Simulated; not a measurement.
# Ti2Co (Fd-3m): settings compared

The runs below take Ti2Co through relaxation of cell and atoms, with LDA, r2SCAN.

All numbers are computed with an electronic-structure code; they aren't measurements. Logs are shortened: lines on timing, memory, paths and dates and some standing lists are left out, and cuts for length are marked.

## Step 1: The structure

It takes space group Fd-3m (No. 227, cubic). Conventional cell: a = 6.730 Å, b = 6.730 Å, c = 6.730 Å, α = 90.00°, β = 90.00°, γ = 90.00°. Co (site symmetry -43m) is surrounded by 12 Ti at 2.79 Å and 4 Co at 2.91 Å. Ti (site symmetry -3m) is surrounded by 6 Ti at 2.38 Å.

## Step 2: Relaxation of cell and atoms, LDA, collinear spin, ferromagnetic start

input.yaml reads:

```yaml
crystal:
  lattice:
    - [0.0, 3.365, 3.365]
    - [3.365, 0.0, 3.365]
    - [3.365, 3.365, 0.0]
  atoms:
    - { symbol: Co, position: [0.75, 0.75, 0.75], spin: 2.0 }
    - { symbol: Co, position: [0.5, 0.5, 0.5], spin: 2.0 }
    - { symbol: Ti, position: [0.125, 0.625, 0.125], spin: 1.0 }
    - { symbol: Ti, position: [0.125, 0.125, 0.625], spin: 1.0 }
    - { symbol: Ti, position: [0.625, 0.125, 0.125], spin: 1.0 }
    - { symbol: Ti, position: [0.125, 0.125, 0.125], spin: 1.0 }
hamiltonian:
  xc: lda
  pseudopotentials: { kind: paw }
magnetization:
  spin_polarized: true
kpoints:
  mp_grid: { grid: [7, 7, 7] }
scf:
  occupations: { method: fermi_dirac, width: 0.05 }
output:
  forces: true
  stress: true
  eigenvalues: true
relax:
  f_tol: 0.01
  max_steps: 40
  cell: { stress_tol: 0.05 }
```

Potentials or basis: built-in PAW.

The run is started by

```bash
$ dft run input.yaml --threads 2 --pin off --max-ram 5632MiB --backend cpu --events-out ev --progress --plain --runs-dir out
```

The log of the run:

```text
Warning: RAYON_NUM_THREADS=2 ignored (pool sized by the plan → 2); use --threads N
Engine: dft, aarch64-unknown-linux-gnu
Pseudopotentials: kind: paw
Pseudopotential: Co, paw, valence charge 17, recommended cutoff 420 eV (normal), Co.paw
Pseudopotential: Ti, paw, valence charge 12, recommended cutoff 420 eV (normal), Ti.paw
Functional definition: SPW92
  exchange = slater_x
  correlation = pw_c
Crystal: 6 atoms, lattice volume = 76.205 Å³
Basis set: ecut = 420 eV, 1459 PW (Γ)
Bands: 54, of which v1, the nominal top of the filled ones, is band 41 counted from 1 (40 counted from 0)
Symmetry: 48 space group operations
Space group: Fd-3m (ITA 227), of the structure as read, at distance tolerance 4.2e-5 Å
Magnetic group: BNS 227.128 (UNI 1630), of the structure as read, at distance tolerance 4.2e-5 Å
k-points: 20 of 343
Non-local potential: Co, projectors of the file, l = 0: 3, l = 1: 2, l = 2: 3, l = 3: 1
Non-local potential: Ti, projectors of the file, l = 0: 3, l = 1: 2, l = 2: 3, l = 3: 1
PAW form: soft (Blöchl's): semilocal exchange-correlation on the pseudo side does not see the compensation charge
PAW frozen core: Co, regenerated for the run's functional, and the local potential with it (the file was generated under x = pbe(κ = 0.804, μ = 0.2195149727645171), c = pbe(β = 0.06672455060314922))
PAW frozen core: Ti, regenerated for the run's functional, and the local potential with it (the file was generated under x = pbe(κ = 0.804, μ = 0.2195149727645171), c = pbe(β = 0.06672455060314922))
PAW one-centre angular grid: Co, 590 points (default); XC on 64 Gauss nodes
PAW one-centre angular grid: Ti, 590 points (default); XC on 64 Gauss nodes
Initial density: superposition of atomic densities (chi_scale 0.1, normalization cell)
Starting moments: Σ|m| = 8 μB on 6 of 6 sites
Initial wavefunctions: pseudopotential atomic-orbital guess
Functional: x = slater, c = lda
SCF iter   1: F=—  HF=-19918.325962 eV  |F-HF|=—  |Δ(HF+E_count)|=         —  Δρ=8.21e-2 (↑8.21e-2 ↓4.56e-2)  dr2=8.11e0  dr2_m=8.50e-1  M=5.152 μB ∫|m|=5.292 μB  β_m=0.30  ethr=3.10e-3  ⟨swp⟩=5.0  Hψ=6631  notcnv=0
Mixer restart at iter 1: flushing history
preconditioner: auto → Kerker (q_TF=auto, 2.762 Å⁻¹)  [metal: Δε(μ)=0.040 eV  Ē_g=4.947 eV  σ=0.050 eV  W_gap=0.19  n_scr=26 (ndim 8)  ℏωp=24.8 eV  f_vac=0.000  D(μ)=5.29/eV (n_scr^D=58)]
spin=Collinear: Kerker preconditioning applied to the charge; magnetization (m = ρ↑ − ρ↓) channel mixes plain (no charge-response kernel on spin).
[... 153 lines left out ...]
  E_nonlocal   = 970.923883
  E_hartree    = 3906.571201
  E_xc         = -707.174402
  E_vxc        = -902.775008  (∫ρ·V_xc dr)
  E_paw        = -6905.126204  (= ΣΔE_a)
  E_vpaw       = -1671.522728  (= ΣTr[D̂ρ^β])
  E_aug_tail   = 0.000445  (compensation charges beyond the density's cutoff)
  E_ewald      = -9945.597145
  E_core_change = 2.140303  (= ΣΔE_core)
  E_smearing   = -0.080880  (= −TS)
  E_closure    = -0.000000  (closes the sum)
  Σ components = -19924.455463   (vs F -19924.455463, Δ=0.00e0)
--- Forces (eV/Å), atoms counted from 1 ---
  atom   1  Co     0.00000000    -0.00000000    -0.00000000
  atom   2  Co    -0.00000000     0.00000000     0.00000000
  atom   3  Ti    -0.00000000     0.00000000    -0.00000000
  atom   4  Ti    -0.00000000     0.00000000    -0.00000000
  atom   5  Ti    -0.00000000     0.00000000    -0.00000000
  atom   6  Ti     0.00000000     0.00000000    -0.00000000
  max |Σ_I F_I| component: 4.63e-18 eV/Å
--- Stress (GPa, compression-positive) ---
        0.004272       0.000000      -0.000000
        0.000000       0.004272      -0.000000
       -0.000000      -0.000000       0.004272
  P = ⅓ Tr σ = 0.0043 GPa (0.043 kbar)
--- Band table (eV; the first three rows and the last of 40) ---
  k-point 0 ↑: bands = ["-78.2349", "-78.2319", "-41.9012", "-41.9012", "-41.9012", "-41.8885", "-41.8885", "-41.8885", "-40.0033", "-39.3939", "-39.3939", "-39.3939", "-18.1608", "-16.9071", "-16.9071", "-16.9071", "-16.5057", "-16.5057", "-15.5723", "-15.5723", "-15.5723", "-15.3514", "-15.3514", "-15.3514", "9.3805", "11.5992", "13.2103", "13.2103", "13.2103", "13.6085", "13.6085", "13.6085", "14.1059", "14.1059", "14.4974", "14.4974", "14.4974", "14.6129", "14.6129", "15.6195", "15.6195", "15.6195", "15.6707", "15.6707", "19.4720", "19.4720", "19.4720", "19.7108", "19.7430", "19.7430", "19.7430", "19.9402", "19.9402", "20.0805"]
  k-point 1 ↑: bands = ["-78.2348", "-78.2320", "-41.9014", "-41.9014", "-41.9010", "-41.8889", "-41.8883", "-41.8883", "-39.9818", "-39.4176", "-39.3941", "-39.3941", "-18.0815", "-16.8873", "-16.8706", "-16.8706", "-16.4875", "-16.4875", "-15.6206", "-15.6206", "-15.5722", "-15.4724", "-15.3657", "-15.3657", "9.6120", "11.7924", "13.2623", "13.2623", "13.2762", "13.3164", "13.6924", "13.6924", "14.1539", "14.1539", "14.5331", "14.5331", "14.5589", "14.6611", "14.6611", "15.5879", "15.6137", "15.6137", "15.7575", "15.7575", "18.7964", "19.0034", "19.0034", "19.4316", "19.4387", "19.4387", "19.4420", "19.7447", "19.7447", "20.4811"]
  k-point 2 ↑: bands = ["-78.2345", "-78.2323", "-41.9018", "-41.9018", "-41.9010", "-41.8895", "-41.8879", "-41.8879", "-39.9255", "-39.4788", "-39.3944", "-39.3944", "-17.8872", "-16.8058", "-16.7923", "-16.7923", "-16.4125", "-16.4125", "-15.7970", "-15.7730", "-15.7730", "-15.5719", "-15.3847", "-15.3847", "10.2670", "12.2027", "12.8252", "13.3740", "13.3740", "13.4167", "13.8909", "13.8909", "14.1684", "14.1684", "14.5505", "14.6748", "14.6748", "14.8471", "14.8471", "15.4924", "15.5322", "15.5322", "16.1548", "16.1548", "17.5825", "18.0379", "18.0379", "18.3555", "19.1717", "19.1717", "19.3760", "19.7128", "19.7128", "20.3005"]
  k-point 19 ↓: bands = ["-77.6135", "-77.6131", "-41.3031", "-41.3021", "-41.2947", "-41.2920", "-41.2847", "-41.2844", "-39.7364", "-39.6530", "-39.3850", "-39.3847", "-17.2639", "-16.9759", "-16.5621", "-16.5335", "-16.3496", "-16.3031", "-16.0676", "-16.0638", "-15.8393", "-15.7699", "-15.6011", "-15.4755", "12.2264", "12.4061", "13.0904", "13.4272", "14.0304", "14.1153", "14.3395", "14.3539", "14.4752", "14.7022", "14.8304", "14.9412", "15.0329", "15.3162", "15.3730", "15.5408", "15.6128", "15.6943", "16.5434", "16.6276", "16.6538", "17.2152", "17.2316", "17.7714", "18.1975", "18.4856", "18.5381", "18.6958", "19.4889", "19.5988"]
--- Relaxed structure (5 steps of the walk, 5 accepted, 2 SCFs on fresh bases) ---
  F+E_penalty+E_count = -19924.45546279 eV   max|allowed force component| = 4.086e-17 eV/Å   (the final SCF, on the basis selected at the relaxed cell)
  cell:  # Å, volume = 80.8768 Å³
    - [4.4584505287836404e-35, 3.4324006577678436, 3.4324006577678436]
    - [3.4324006577678436, -2.5976943064190854e-34, 3.4324006577678436]
    - [3.4324006577678436, 3.4324006577678436, -2.1836953287463185e-34]
  atoms:
    - { symbol: Co, position: [0.75, 0.75, 0.75] }
    - { symbol: Co, position: [0.5, 0.5, 0.5] }
    - { symbol: Ti, position: [0.125, 0.6250000000000001, 0.12499999999999994] }
    - { symbol: Ti, position: [0.125, 0.125, 0.6250000000000001] }
    - { symbol: Ti, position: [0.6250000000000001, 0.125, 0.12499999999999994] }
    - { symbol: Ti, position: [0.125, 0.125, 0.125] }
```

Wall time 81 s (2 threads of Arm Neoverse V1, shared host); peak memory 0.48 GiB.

Results:

```yaml
Free_energy: -19924.4555 eV
Relaxed_volume: 13.48 Å³/atom
Relaxed_cell: a = 4.854 Å, b = 4.854 Å, c = 4.854 Å, α = 60.00°, β = 60.00°, γ = 60.00°
Space_group_after_relaxing_to_0.05_Å: Fd-3m (No. 227)
Energy_gained_by_relaxing: 21.0 meV/atom
Ionic_steps: 7
Pressure_after_relaxing: 0.0 GPa
Band_gap_on_the_k_mesh: none (metal or under the smearing width)
Net_moment: 1.06 μB per cell
Absolute_moment: 1.38 μB per cell
Site_moments: Co +0.55; Ti +0.01 μB
```

Step by step:
```csv
step,energy change (eV),largest force (eV/Å),volume (Å³)
1,0.0000,0.0000,76.21
2,-0.1084,0.0000,79.22
3,-0.1210,0.0000,80.67
4,-0.1210,0.0000,80.79
5,-0.1261,0.0000,80.79
6,-0.1261,0.0000,80.88
7,-0.1261,0.0000,80.88
```

Final structure:
```xyz
6
Lattice="0.0000 3.4324 3.4324 3.4324 0.0000 3.4324 3.4324 3.4324 0.0000" Properties=species:S:1:pos:R:3 pbc="T T T"
Co    5.1486    5.1486    5.1486
Co    3.4324    3.4324    3.4324
Ti    2.5743    0.8581    2.5743
Ti    2.5743    2.5743    0.8581
Ti    0.8581    2.5743    2.5743
Ti    0.8581    0.8581    0.8581
```

Levels at points of the mesh, in eV from the Fermi level:
Spin up:
| k point | band 39 | band 40 | band 41 | band 42 | band 43 | band 44 | band 45 | band 46 |
| --- | --- | --- | --- | --- | --- | --- | --- | --- |
| (0.00, 0.00, 0.00) | -1.11 | -0.11 | -0.11 | -0.11 | -0.06 | -0.06 | 3.74 | 3.74 |
Spin down:
| k point | band 37 | band 38 | band 39 | band 40 | band 41 | band 42 | band 43 | band 44 |
| --- | --- | --- | --- | --- | --- | --- | --- | --- |
| (0.00, 0.00, 0.00) | -0.79 | -0.79 | -0.79 | 0.18 | 0.18 | 0.19 | 0.19 | 0.19 |

Caveat: the plane-wave basis is chosen anew once the cell has moved, so the energies of steps on either side of that aren't comparable; the PAW data sets come from PBE, with cores solved anew for the run's functional, which leaves a small shift of forces and pressure; the starting moments weren't kept.

## Step 3: Relaxation of cell and atoms, r2SCAN, collinear spin, ferromagnetic start

input.yaml, as its differences from that of step 2:

```diff
@@ -13,3 +13,3 @@
 hamiltonian:
-  xc: lda
+  xc: r2scan
   pseudopotentials: { kind: paw }
```

Potentials or basis: built-in PAW.

The run is started by

```bash
$ dft run input.yaml --threads 2 --pin off --max-ram 5632MiB --backend cpu --events-out ev --progress --plain --runs-dir out
```

The log of the run:

```text
Warning: RAYON_NUM_THREADS=2 ignored (pool sized by the plan → 2); use --threads N
[... 2 set-up lines as earlier in the session ...]
Pseudopotential: Co, paw, valence charge 17, recommended cutoff 500 eV (meta_gga), Co.paw
Pseudopotential: Ti, paw, valence charge 12, recommended cutoff 500 eV (meta_gga), Ti.paw
Functional definition: r2SCAN
  parameter k0 = 0.174
  parameter k1 = 0.065
  parameter a1 = 4.9479
[... 204 lines left out ...]
  k-point 19 ↓: bands = ["-82.7193", "-82.7191", "-44.5528", "-44.5514", "-44.5462", "-44.5443", "-44.5392", "-44.5391", "-44.0880", "-44.0332", "-43.8578", "-43.8577", "-19.9379", "-19.7284", "-19.5192", "-19.5103", "-19.3512", "-19.3400", "-19.1636", "-19.1608", "-19.0196", "-18.9612", "-18.7138", "-18.6444", "10.2315", "10.5393", "11.2483", "11.8104", "12.6687", "12.6957", "12.9864", "13.1143", "13.3955", "13.4258", "13.5479", "13.5937", "13.6661", "13.8250", "14.5080", "14.5394", "14.6836", "14.7122", "15.5989", "15.6243", "15.6842", "16.0405", "16.1399", "16.3818", "16.9095", "16.9318", "17.1014", "17.3210", "17.9134", "17.9464"]
--- Relaxed structure (5 steps of the walk, 5 accepted, 1 SCFs on fresh bases) ---
  F+E_penalty+E_count = -20277.64866628 eV   max|allowed force component| = 5.879e-18 eV/Å   (the final SCF, on the basis selected at the relaxed cell)
  cell:  # Å, volume = 90.6147 Å³
    - [1.655995910691067e-33, 3.564972180546673, 3.564972180546673]
    - [3.564972180546673, 8.178470188737492e-34, 3.564972180546673]
    - [3.564972180546673, 3.564972180546673, -2.7765796819880263e-34]
  atoms:
    - { symbol: Co, position: [0.75, 0.75, 0.75] }
    - { symbol: Co, position: [0.5, 0.5, 0.5] }
    - { symbol: Ti, position: [0.125, 0.6250000000000002, 0.125] }
    - { symbol: Ti, position: [0.125, 0.125, 0.6250000000000002] }
    - { symbol: Ti, position: [0.6250000000000002, 0.125, 0.125] }
    - { symbol: Ti, position: [0.125, 0.125, 0.125] }
```

Wall time 2.7 min (2 threads of Arm Neoverse V1, shared host); peak memory 0.82 GiB.

Results:

| Property | Result |
| --- | --- |
| Free energy | -20277.6487 eV |
| Relaxed volume | 15.10 Å³/atom |
| Relaxed cell | a = 5.042 Å, b = 5.042 Å, c = 5.042 Å, α = 60.00°, β = 60.00°, γ = 60.00° |
| Space group after relaxing (to 0.05 Å) | Fd-3m (No. 227) |
| Energy gained by relaxing | 157.9 meV/atom |
| Ionic steps | 6 |
| Pressure after relaxing | 0.0 GPa |
| Band gap on the k mesh | none (metal or under the smearing width) |
| Net moment | 4.89 μB per cell |
| Absolute moment | 6.11 μB per cell |
| Site moments | Co +1.77; Ti +0.38 μB |

The path:
```
step  energy change (eV)  largest force (eV/Å)  volume (Å³)
   1              0.0000                0.0000        76.21
   2             -0.7844                0.0000        84.31
   3             -0.9279                0.0000        89.30
   4             -0.9331                0.0000        90.48
   5             -0.9331                0.0000        90.61
   6             -0.9473                0.0000        90.61
```

Final structure:
```cif
data_structure
_symmetry_space_group_name_H-M 'P 1'
_symmetry_Int_Tables_number 1
_cell_length_a 5.0416
_cell_length_b 5.0416
_cell_length_c 5.0416
_cell_angle_alpha 60.000
_cell_angle_beta 60.000
_cell_angle_gamma 60.000
_cell_volume 90.61
loop_
_atom_site_label
_atom_site_type_symbol
_atom_site_fract_x
_atom_site_fract_y
_atom_site_fract_z
_atom_site_occupancy
Co1 Co 0.75000 0.75000 0.75000 1
Co2 Co 0.50000 0.50000 0.50000 1
Ti1 Ti 0.12500 0.62500 0.12500 1
Ti2 Ti 0.12500 0.12500 0.62500 1
Ti3 Ti 0.62500 0.12500 0.12500 1
Ti4 Ti 0.12500 0.12500 0.12500 1
```

Caveat: the magnetic or orbital state may not be the lowest; the volume moved by over 15 %; the plane-wave basis is chosen anew once the cell has moved, so the energies of steps on either side of that aren't comparable; the PAW data sets come from PBE, with cores solved anew for the run's functional, which leaves a small shift of forces and pressure. Zero-point motion and thermal expansion aren't in these numbers.
